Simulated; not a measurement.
Set up this calculation, as the native input.

- Task: phonons
- Functional: PBE
- Potentials or basis: all-electron LAPW, scalar-relativistic
- Cutoff: 226 eV (chosen from the basis error)
- Basis error allowed: 0.002 eV/atom
- k mesh: 8 × 8 × 8
- Occupations: fermi-dirac, width 0.05 eV
- Spin: no spin polarisation

The system is CdCl2.

```
Cd Cl
1.0
     1.92500    1.11140    5.82000
    -1.92500    1.11140    5.82000
     0.00000   -2.22280    5.82000
Cd Cl
1 2
Direct
  0.00000 0.00000 0.00000
  0.75000 0.75000 0.75000
  0.25000 0.25000 0.25000
```

One way to write it, as run:

input.yaml

```yaml
crystal:
  lattice:
    - [1.925, 1.1113992682, 5.82]
    - [-1.925, 1.1113992682, 5.82]
    - [0.0, -2.2227985364, 5.82]
  atoms:
    - { symbol: Cd, position: [0.0, 0.0, 0.0] }
    - { symbol: Cl, position: [0.75, 0.75, 0.75] }
    - { symbol: Cl, position: [0.25, 0.25, 0.25] }
kpoints:
  mp_grid: { grid: [8, 8, 8] }
scf:
  occupations: { method: fermi_dirac, width: 0.05 }
hamiltonian:
  xc: pbe
  pseudopotentials: { kind: all_electron, lapw: { basis_error: 0.002 } }
output: {}
phonons:
  method: fd
  supercell: [1, 1, 1]
```

Potentials or basis: all-electron LAPW, scalar-relativistic.

Launch:

```sh
$ dft run input.yaml --threads 2 --pin off --max-ram 6144MiB --backend cpu --events-out ev --progress --plain --runs-dir out
```

Results of the run:

The largest force is 0.088 eV/Å. The band gap on the k mesh is 3.42 eV, indirect (least direct gap 3.63 eV) and the highest phonon frequency at Γ, LO-TO splitting left out is 223 cm⁻¹.

Caveat: the cell's inner coordinates are idealised or old, which leaves forces on the atoms.

Run time: 2.8 min on 2 threads of Arm Neoverse V1, on a shared host, peak memory 0.63 GiB.
